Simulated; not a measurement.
# MnRh: the cost of one run

Method: DFT, PBE, PAW with the program's default frozen-core files, scalar-relativistic.

**1. The structure to begin with**

Symmetry: Pm-3m, No. 221, cubic system. The conventional cell has a = 3.044 Å, b = 3.044 Å, c = 3.044 Å, α = 90.00°, β = 90.00°, γ = 90.00°. Mn (site symmetry m-3m) has 8 Rh at 2.64 Å as nearest neighbours. Rh (site symmetry m-3m) is surrounded by 8 Mn at 2.64 Å.

As a file:

```
Mn Rh
1.0
     3.04400    0.00000    0.00000
     0.00000    3.04400    0.00000
     0.00000    0.00000    3.04400
Mn Rh
1 1
Direct
  0.00000 0.00000 0.00000
  0.50000 0.50000 0.50000
```

Atoms are numbered in the order of the input: Mn1, Rh2.

**2. Free moments from the typed start, PAW**

File input.yaml:

```yaml
crystal:
  lattice:
    - [3.044, 0.0, 0.0]
    - [0.0, 3.044, 0.0]
    - [0.0, 0.0, 3.044]
  atoms:
    - { symbol: Mn, position: [0.0, 0.0, 0.0], spin: 4.0 }
    - { symbol: Rh, position: [0.5, 0.5, 0.5] }
magnetization:
  spin_polarized: true
kpoints:
  mp_grid: { grid: [12, 12, 12] }
scf:
  occupations: { method: fermi_dirac, width: 0.05 }
  lower_state_search: "off"
hamiltonian:
  xc: pbe
  pseudopotentials: { kind: paw }
output:
  forces: true
  stress: true
  eigenvalues: true
```

Started as:

```sh
dft run input.yaml --threads 2 --pin off --max-ram 5120MiB --backend cpu --events-out ev --progress --plain --runs-dir out
```

What time and memory should one allow on 2 threads of Intel Xeon at 2.80GHz (Skylake/Cascade Lake), shared host?

About 4.8 s, with a peak of 0.43 GiB.
